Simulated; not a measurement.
# LiMg: course of a relaxation

Method: DFT PBE, scalar-relativistic, plane waves, PAW. Run with 420 eV cutoff, 14×14×14 k-mesh, Gaussian smearing of 0.10 eV, no spin polarisation.

What was changed: relaxed at 20 GPa.

Other phases may be more stable at this pressure.

Input:

```yaml
crystal:
  lattice:
    - [2.1810079812, -2.1812311241, 0.0]
    - [2.1810079812, 2.1812311241, 0.0]
    - [0.0, 0.0, 3.065221646]
  atoms:
    - { symbol: Li, position: [0.0, 0.0, 0.0] }
    - { symbol: Mg, position: [0.5, 0.5, 0.5] }
basis:
  ecutwfc: 420
kpoints:
  mp_grid: { grid: [14, 14, 14] }
hamiltonian:
  xc: pbe
scf:
  occupations: { method: gaussian, width: 0.1 }
output:
  forces: true
  stress: true
  eigenvalues: true
relax:
  adjacent_minimum: "off"
  f_tol: 0.008
  max_steps: 50
  cell: { stress_tol: 0.08, p_target: 20.0 }
```

F is the free energy. Steps run on the plane waves of an earlier cell, but the last one, and at times one on the way, on a freshly chosen basis, so a repeated geometry can differ a little in energy. The relaxation lowers the enthalpy F + PV at the target pressure, so F itself can rise.

Steps:

```
step F − F(1) (eV) largest force component (eV/Å) V (Å³/atom) P (GPa)
   1         0.0000                           0.000       14.582    15.47
   2         0.2862                           0.000       13.375    22.95
   3         0.1658                           0.000       13.827    19.85
   4         0.1712                           0.000       13.805    19.99
   5         0.1713                           0.000       13.805    20.00
```

Relaxed structure:

```cif
data_structure
_symmetry_space_group_name_H-M 'P 1'
_symmetry_Int_Tables_number 1
_cell_length_a 3.0251
_cell_length_b 3.0251
_cell_length_c 3.0171
_cell_angle_alpha 90.000
_cell_angle_beta 90.000
_cell_angle_gamma 90.002
_cell_volume 27.61
loop_
_atom_site_label
_atom_site_type_symbol
_atom_site_fract_x
_atom_site_fract_y
_atom_site_fract_z
_atom_site_occupancy
Li1 Li 0.00000 0.00000 0.00000 1
Mg1 Mg 0.50000 0.50000 0.50000 1
```

It takes space group Pm-3m (No. 221, cubic). Conventional cell: a = 3.022 Å, b = 3.022 Å, c = 3.022 Å, α = 90.00°, β = 90.00°, γ = 90.00°. Li (site symmetry m-3m) has 8 Mg at 2.62 Å as nearest neighbours. Around Mg (site symmetry m-3m) lie 8 Li at 2.62 Å.

The run converged. The run took about 40 core-seconds.